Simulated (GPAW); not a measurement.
**TiRu in GPAW: the effect of dispersion correction**

TiRu:

```
Ru Ti
1.0
     3.06700    0.00000    0.00000
     0.00000    3.06700    0.00000
     0.00000    0.00000    3.06700
Ru Ti
1 1
Direct
  0.00000 0.00000 0.00000
  0.50000 0.50000 0.50000
```

- Program: GPAW 26.7.0
- Functional: PBE
- Potentials or basis: GPAW PAW data sets (gpaw-data 1.2.1)
- Cutoff: 510 eV
- Basis: pw
- k mesh: 9 × 9 × 9
- Occupations: fermi-dirac, width 0.05 eV
- Spin: no spin polarisation
- Task of each run: phonons

The series moves dispersion correction from these settings.

| dispersion correction | energy per atom (eV/atom) | volume per atom (A^3/atom) | lowest optical (cm^-1) | highest frequency (cm^-1) | pressure (GPa) |
| --- | --- | --- | --- | --- | --- |
| none | -8.802 | 14.62 | 215.4 | 215.4 | 0.02766 |
| D3 | ? | ? | ? | ? | ? |
| D3(BJ) | -9.45 | 14.14 | 232 | 232 | -0.000767 |
| D4 | -9.159 | 14.37 | 223.9 | 223.9 | 0.00207 |
| D3(BJ)-ATM | -9.364 | 14.26 | 227.7 | 227.7 | 0.02032 |
| D3(op) | -9.26 | 14.28 | 223.5 | 223.5 | 0.01558 |

Task: What does the run at D3 give?

Result: Energy per atom (eV/atom) -9.402; volume per atom (A^3/atom) 14.09; lowest optical (cm^-1) 226.9; highest frequency (cm^-1) 226.9; pressure (GPa) -0.001605.

Timing: the GPAW run behind this (2 atoms in its input) took 9.5 min (wall time) on one thread of Arm Neoverse V2. The host was shared, so the time is rough.
